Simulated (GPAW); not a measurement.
# BaTiO3 (Pm-3m) in GPAW: further runs

Runs on BaTiO3. Level: PBEsol. Tasks: relaxation of cell and atoms.

All numbers are computed with GPAW 26.7.0; they aren't measurements. Logs are shortened: lines on timing, memory, paths and dates and some standing lists are left out, and cuts for length are marked. The log counts tension as positive stress, the text compression.

## 1. The crystal as given

It takes space group Pm-3m (No. 221, cubic). The conventional cell has a = 4.006 Å, b = 4.006 Å, c = 4.006 Å, α = 90.00°, β = 90.00°, γ = 90.00°. Ba (site symmetry m-3m) is surrounded by 12 O at 2.83 Å. Ti (site symmetry m-3m) has 6 O at 2.00 Å as nearest neighbours. O (site symmetry 4/mmm) is surrounded by 2 Ti at 2.00 Å.

## 2. Relaxation of cell and atoms, PBEsol

File run.py:

```python
from ase import Atoms
from ase.filters import FrechetCellFilter
from ase.io import write
from ase.optimize import BFGS
from gpaw import GPAW, PW, setup_paths

setup_paths.insert(0, '.')

atoms = Atoms(['Ba', 'Ti', 'O', 'O', 'O'],
              cell=[[4.006, 0.0, 0.0],
                    [0.0, 4.006, 0.0],
                    [0.0, 0.0, 4.006]],
              scaled_positions=[[0.5, 0.5, 0.5],
                                [0.0, 0.0, 0.0],
                                [0.0, 0.0, 0.5],
                                [0.0, 0.5, 0.0],
                                [0.5, 0.0, 0.0]],
              pbc=True)

calc = GPAW(mode=PW(800),
            xc='PBEsol',
            kpts={'size': (6, 6, 6), 'gamma': True},
            occupations={'name': 'fermi-dirac', 'width': 0.05},
            nbands=36,
            convergence={'density': 1e-05, 'forces': 0.0001},
            maxiter=150,
            txt='gpaw.txt')
atoms.calc = calc
opt = BFGS(FrechetCellFilter(atoms), trajectory='relax.traj', logfile='-')
done = opt.run(fmax=0.02, steps=60)
calc.write('gs.gpw')
write('result.traj', atoms)
print('Converged:', done)
print('Cell:', atoms.cell.cellpar().round(4))
print('Volume:', round(atoms.get_volume(), 4))
print(atoms.get_scaled_positions().round(5))
```

Potentials or basis: PAW data sets generated in the run's folder for this functional, pw.

Launch:

```bash
$ gpaw-setup -f PBEsol Ba O Ti
$ OMP_NUM_THREADS=1 python run.py
```

gpaw.txt:

```text
__  _  _
 | _ |_)|_||  |
 |__||  | ||/\| - 26.7.0

Input parameters:
  mode=PW(ecut=800.0),
  convergence={'density': 1e-05, 'forces': 0.0001},
  kpts=MonkhorstPack(size=(6, 6, 6), gamma=True),
  maxiter=150,
  nbands=36,
  occupations=Occupations(name='fermi-dirac', width=0.05),
  xc=XC(name='PBEsol')

Diagonalizing LCAO Hamiltonian
Converting LCAO to pw mode
   .---------.
  /|         |
 * |         |
 | |   Ba    |
 O |         |
 | .---------.
 |/         /
 Ti---O----*

Atoms  # Å, Bohr magnetons
|   | symbol |        x |        y |        z |    initial magnetic moments |
|---|--------|----------|----------|----------|-----------------------------|
| 0 |     Ba | 2.003000 | 2.003000 | 2.003000 | ( 0.0000,  0.0000,  0.0000) |
| 1 |     Ti | 0.000000 | 0.000000 | 0.000000 | ( 0.0000,  0.0000,  0.0000) |
| 2 |      O | 0.000000 | 0.000000 | 2.003000 | ( 0.0000,  0.0000,  0.0000) |
| 3 |      O | 0.000000 | 2.003000 | 0.000000 | ( 0.0000,  0.0000,  0.0000) |
| 4 |      O | 2.003000 | 0.000000 | 0.000000 | ( 0.0000,  0.0000,  0.0000) |

Unit cell  # Å
| periodic |        x |        y |        z |  lengths |    angles |
|----------|----------|----------|----------|----------|-----------|
|      yes | 4.006000 | 0.000000 | 0.000000 | 4.006000 | 90.000000 |
|      yes | 0.000000 | 4.006000 | 0.000000 | 4.006000 | 90.000000 |
|      yes | 0.000000 | 0.000000 | 4.006000 | 4.006000 | 90.000000 |

Number of symmetries: 48
Symmetry operations  # r_c * U_cc + t_c -> r_c
|    | kind |            matrix            |
|----|------|------------------------------|
|  0 |  E   |  1, 0, 0,  0, 1, 0,  0, 0, 1 |
|  1 |  σ   |  1, 0, 0,  0, 1, 0,  0, 0,-1 |
|  2 |  σ   |  1, 0, 0,  0, 0, 1,  0, 1, 0 |
|  3 |  C4  |  1, 0, 0,  0, 0, 1,  0,-1, 0 |
|  4 |  C4  |  1, 0, 0,  0, 0,-1,  0, 1, 0 |
|  5 |  σ   |  1, 0, 0,  0, 0,-1,  0,-1, 0 |
|  6 |  σ   |  1, 0, 0,  0,-1, 0,  0, 0, 1 |
|  7 |  C2  |  1, 0, 0,  0,-1, 0,  0, 0,-1 |
|  8 |  σ   |  0, 1, 0,  1, 0, 0,  0, 0, 1 |
|  9 |  C2  |  0, 1, 0,  1, 0, 0,  0, 0,-1 |
| 10 |  C3  |  0, 1, 0,  0, 0, 1,  1, 0, 0 |
| 11 |  S6  |  0, 1, 0,  0, 0, 1, -1, 0, 0 |
| 12 |  S6  |  0, 1, 0,  0, 0,-1,  1, 0, 0 |
| 13 |  C3  |  0, 1, 0,  0, 0,-1, -1, 0, 0 |
[... 193 lines left out ...]
SCF iterations
|iter     | |      energy | eigst |  dens |force |
|---------|-|-------------|-------|-------|------|
|iter:   1| |  -46.518221 | +0.28 |       |      |
|iter:   2| |  -44.915856 | -1.41 | -0.88 |      |
|iter:   3| |  -41.699540 | -0.93 | -0.96 |      |
|iter:   4| |  -41.514534 | -2.21 | -1.47 |      |
|iter:   5| |  -41.478897 | -2.89 | -1.65 |      |
|iter:   6| |  -41.479392 | -3.71 | -1.99 |      |
|iter:   7| |  -41.479501c| -4.98 | -2.83 |      |
|iter:   8| |  -41.479507c| -5.91 | -3.39 |      |
|iter:   9| |  -41.479508c| -7.53c| -4.01 |      |
|iter:  10| |  -41.479508c| -8.21c| -5.03c|      |
|iter:  11| |  -41.479508c| -8.73c| -5.48c|-22.82c|

Converged in 11 steps
Energy contributions relative to reference atoms: (reference = -250490.376484)

Energy contributions:
  Kinetic:          38.356897
  Coulomb:         -42.149372
  Zero:              0.836580
  External:          0.000000
  Xc:              -38.523612
  Entropy:          -0.000000
  Spinorbit:         0.000000
  ----------------------------
  Free energy:     -41.479508
  Extrapolated:    -41.479508
[... 42 lines left out ...]
Forces  # eV/Ang
|        x |        y |        z |
|----------|----------|----------|
| -0.00000 | -0.00000 |  0.00000 |  # Ba   0
| -0.00000 |  0.00000 |  0.00000 |  # Ti   1
|  0.00000 |  0.00000 | -0.00000 |  # O    2
|  0.00000 | -0.00000 |  0.00000 |  # O    3
| -0.00000 |  0.00000 |  0.00000 |  # O    4

Interpolating wave functions to new cell
   .---------.
  /|         |
 * |         |
 | |   Ba    |
 | |         |
 O .---------.
 |O         /
 Ti---O----*

Atoms  # Å, Bohr magnetons
|   | symbol |         x |        y |        z |    initial magnetic moments |
|---|--------|-----------|----------|----------|-----------------------------|
| 0 |     Ba |  2.001558 | 2.001558 | 2.001558 | ( 0.0000,  0.0000,  0.0000) |
| 1 |     Ti | -0.000000 | 0.000000 | 0.000000 | ( 0.0000,  0.0000,  0.0000) |
| 2 |      O |  0.000000 | 0.000000 | 2.001558 | ( 0.0000,  0.0000,  0.0000) |
| 3 |      O |  0.000000 | 2.001558 | 0.000000 | ( 0.0000,  0.0000,  0.0000) |
| 4 |      O |  2.001558 | 0.000000 | 0.000000 | ( 0.0000,  0.0000,  0.0000) |

Unit cell  # Å
| periodic |        x |        y |        z |  lengths |    angles |
|----------|----------|----------|----------|----------|-----------|
|      yes | 4.003116 | 0.000000 | 0.000000 | 4.003116 | 90.000000 |
|      yes | 0.000000 | 4.003116 | 0.000000 | 4.003116 | 90.000000 |
|      yes | 0.000000 | 0.000000 | 4.003116 | 4.003116 | 90.000000 |

Number of symmetries: 48
Symmetry operations  # r_c * U_cc + t_c -> r_c
|    | kind |            matrix            |
|----|------|------------------------------|
|  0 |  E   |  1, 0, 0,  0, 1, 0,  0, 0, 1 |
|  1 |  σ   |  1, 0, 0,  0, 1, 0,  0, 0,-1 |
|  2 |  σ   |  1, 0, 0,  0, 0, 1,  0, 1, 0 |
|  3 |  C4  |  1, 0, 0,  0, 0, 1,  0,-1, 0 |
|  4 |  C4  |  1, 0, 0,  0, 0,-1,  0, 1, 0 |
|  5 |  σ   |  1, 0, 0,  0, 0,-1,  0,-1, 0 |
|  6 |  σ   |  1, 0, 0,  0,-1, 0,  0, 0, 1 |
|  7 |  C2  |  1, 0, 0,  0,-1, 0,  0, 0,-1 |
|  8 |  σ   |  0, 1, 0,  1, 0, 0,  0, 0, 1 |
|  9 |  C2  |  0, 1, 0,  1, 0, 0,  0, 0,-1 |
| 10 |  C3  |  0, 1, 0,  0, 0, 1,  1, 0, 0 |
| 11 |  S6  |  0, 1, 0,  0, 0, 1, -1, 0, 0 |
| 12 |  S6  |  0, 1, 0,  0, 0,-1,  1, 0, 0 |
| 13 |  C3  |  0, 1, 0,  0, 0,-1, -1, 0, 0 |
[... 193 lines left out ...]
SCF iterations
|iter     | |      energy | eigst |  dens |force |
|---------|-|-------------|-------|-------|------|
|iter:   1| |  -41.482659 | -3.30 |       |      |
|iter:   2| |  -41.482477 | -5.45 | -2.72 |      |
|iter:   3| |  -41.481918c| -4.61 | -2.77 |      |
|iter:   4| |  -41.481892c| -5.70 | -3.30 |      |
|iter:   5| |  -41.481891c| -6.87 | -3.74 |      |
|iter:   6| |  -41.481893c| -7.47c| -4.03 |      |
|iter:   7| |  -41.481893c| -8.33c| -4.52 |      |
|iter:   8| |  -41.481893c| -9.47c| -5.70c|      |
|iter:   9| |  -41.481893c|-10.13c| -6.12c|-24.44c|

Converged in 9 steps
Energy contributions relative to reference atoms: (reference = -250490.376484)

Energy contributions:
  Kinetic:          38.867841
  Coulomb:         -42.554056
  Zero:              0.835929
  External:          0.000000
  Xc:              -38.631607
  Entropy:          -0.000000
  Spinorbit:         0.000000
  ----------------------------
  Free energy:     -41.481893
  Extrapolated:    -41.481893
[... 28 lines left out ...]
Gap: 1.736 eV
Transition (v -> c):
  (s=0, k=19, n=19, [0.50, 0.50, 0.50]) -> (s=0, k=0, n=20, [0.00, 0.00, 0.00])
Direct/indirect transitions are different
Direct gap: 1.870 eV
Transition at: (s=0, k=0, n=19, [0.00, 0.00, 0.00])

Stress tensor  # eV/Ang^3
|         x |         y |        z |
|-----------|-----------|----------|
|  0.017361 | -0.000000 | 0.000000 |
| -0.000000 |  0.017361 | 0.000000 |
|  0.000000 |  0.000000 | 0.017361 |

Forces  # eV/Ang
|       x |       y |       z |
|---------|---------|---------|
| 0.00000 | 0.00000 | 0.00000 |  # Ba   0
| 0.00000 | 0.00000 | 0.00000 |  # Ti   1
| 0.00000 | 0.00000 | 0.00000 |  # O    2
| 0.00000 | 0.00000 | 0.00000 |  # O    3
| 0.00000 | 0.00000 | 0.00000 |  # O    4

Interpolating wave functions to new cell

              Ba
       O
         O
       Ti   O

Atoms  # Å, Bohr magnetons
|   | symbol |         x |         y |         z |    initial magnetic moments |
|---|--------|-----------|-----------|-----------|-----------------------------|
| 0 |     Ba |  1.990648 |  1.990648 |  1.990648 | ( 0.0000,  0.0000,  0.0000) |
| 1 |     Ti |  0.000000 | -0.000000 |  0.000000 | ( 0.0000,  0.0000,  0.0000) |
| 2 |      O | -0.000000 |  0.000000 |  1.990648 | ( 0.0000,  0.0000,  0.0000) |
| 3 |      O |  0.000000 |  1.990648 | -0.000000 | ( 0.0000,  0.0000,  0.0000) |
| 4 |      O |  1.990648 |  0.000000 | -0.000000 | ( 0.0000,  0.0000,  0.0000) |

Unit cell  # Å
| periodic |         x |         y |        z |  lengths |    angles |
|----------|-----------|-----------|----------|----------|-----------|
|      yes |  3.981296 |  0.000000 | 0.000000 | 3.981296 | 90.000000 |
|      yes |  0.000000 |  3.981296 | 0.000000 | 3.981296 | 90.000000 |
|      yes | -0.000000 | -0.000000 | 3.981296 | 3.981296 | 90.000000 |

Number of symmetries: 48
Symmetry operations  # r_c * U_cc + t_c -> r_c
|    | kind |            matrix            |
|----|------|------------------------------|
|  0 |  E   |  1, 0, 0,  0, 1, 0,  0, 0, 1 |
|  1 |  σ   |  1, 0, 0,  0, 1, 0,  0, 0,-1 |
|  2 |  σ   |  1, 0, 0,  0, 0, 1,  0, 1, 0 |
|  3 |  C4  |  1, 0, 0,  0, 0, 1,  0,-1, 0 |
|  4 |  C4  |  1, 0, 0,  0, 0,-1,  0, 1, 0 |
|  5 |  σ   |  1, 0, 0,  0, 0,-1,  0,-1, 0 |
|  6 |  σ   |  1, 0, 0,  0,-1, 0,  0, 0, 1 |
|  7 |  C2  |  1, 0, 0,  0,-1, 0,  0, 0,-1 |
|  8 |  σ   |  0, 1, 0,  1, 0, 0,  0, 0, 1 |
|  9 |  C2  |  0, 1, 0,  1, 0, 0,  0, 0,-1 |
| 10 |  C3  |  0, 1, 0,  0, 0, 1,  1, 0, 0 |
| 11 |  S6  |  0, 1, 0,  0, 0, 1, -1, 0, 0 |
| 12 |  S6  |  0, 1, 0,  0, 0,-1,  1, 0, 0 |
| 13 |  C3  |  0, 1, 0,  0, 0,-1, -1, 0, 0 |
[... 193 lines left out ...]
SCF iterations
|iter     | |      energy | eigst |  dens |force |
|---------|-|-------------|-------|-------|------|
|iter:   1| |  -41.543125 | -1.56 |       |      |
|iter:   2| |  -41.531792 | -3.71 | -1.85 |      |
|iter:   3| |  -41.492888 | -2.87 | -1.90 |      |
|iter:   4| |  -41.489723 | -3.96 | -2.47 |      |
|iter:   5| |  -41.489405c| -5.13 | -2.95 |      |
|iter:   6| |  -41.489340c| -5.76 | -3.31 |      |
|iter:   7| |  -41.489337c| -6.61 | -3.79 |      |
|iter:   8| |  -41.489337c| -7.75c| -4.84 |      |
|iter:   9| |  -41.489337c| -8.43c| -5.25c|      |
|iter:  10| |  -41.489337c| -9.33c| -6.16c|-24.13c|

Converged in 10 steps
Energy contributions relative to reference atoms: (reference = -250490.376484)

Energy contributions:
  Kinetic:          42.825532
  Coulomb:         -45.683570
  Zero:              0.830491
  External:          0.000000
  Xc:              -39.461789
  Entropy:          -0.000000
  Spinorbit:         0.000000
  ----------------------------
  Free energy:     -41.489337
  Extrapolated:    -41.489337
[... 28 lines left out ...]
Gap: 1.768 eV
Transition (v -> c):
  (s=0, k=19, n=19, [0.50, 0.50, 0.50]) -> (s=0, k=0, n=20, [0.00, 0.00, 0.00])
Direct/indirect transitions are different
Direct gap: 1.885 eV
Transition at: (s=0, k=0, n=19, [0.00, 0.00, 0.00])

Stress tensor  # eV/Ang^3
|         x |         y |         z |
|-----------|-----------|-----------|
| -0.000413 | -0.000000 |  0.000000 |
| -0.000000 | -0.000413 |  0.000000 |
|  0.000000 |  0.000000 | -0.000413 |

Forces  # eV/Ang
|        x |        y |        z |
|----------|----------|----------|
| -0.00000 | -0.00000 | -0.00000 |  # Ba   0
|  0.00000 |  0.00000 |  0.00000 |  # Ti   1
|  0.00000 |  0.00000 | -0.00000 |  # O    2
|  0.00000 | -0.00000 |  0.00000 |  # O    3
| -0.00000 |  0.00000 |  0.00000 |  # O    4

# Writing to gs.gpw (mode='')
```

It took 2.4 min on 1 thread of Arm Neoverse V1, shared host; peak memory 0.32 GiB.

Results:

```
Free energy                            : -41.4893 eV
Relaxed volume                         : 12.62 Å³/atom
Relaxed cell                           : a = 3.981 Å, b = 3.981 Å, c = 3.981 Å, α = 90.00°, β = 90.00°, γ = 90.00°
Space group after relaxing (to 0.05 Å) : Pm-3m (No. 221)
Energy gained by relaxing              : 2.0 meV/atom
Ionic steps                            : 3
Pressure after relaxing                : 0.1 GPa
Band gap on the k mesh                 : 1.77 eV, indirect (least direct gap 1.89 eV)
```

Step by step:
| step | energy change (eV) | largest force (eV/Å) | pressure (GPa) | volume (Å³) |
| --- | --- | --- | --- | --- |
| 1 | 0.0000 | 0.0000 | -3.14 | 64.29 |
| 2 | -0.0024 | 0.0000 | -2.78 | 64.15 |
| 3 | -0.0098 | 0.0000 | 0.07 | 63.11 |

Final structure:
```xyz
5
Lattice="3.9813 0.0000 0.0000 0.0000 3.9813 0.0000 0.0000 0.0000 3.9813" Properties=species:S:1:pos:R:3 pbc="T T T"
Ba    1.9906    1.9906    1.9906
Ti    0.0000    0.0000    0.0000
O     0.0000    0.0000    1.9906
O     0.0000    1.9906    0.0000
O     1.9906    0.0000    0.0000
```

Caveat: the real-space grid changes only in steps as the cell moves; spin-orbit coupling is left out, which moves the levels of the heavy elements.

[end of part 1 of 2]
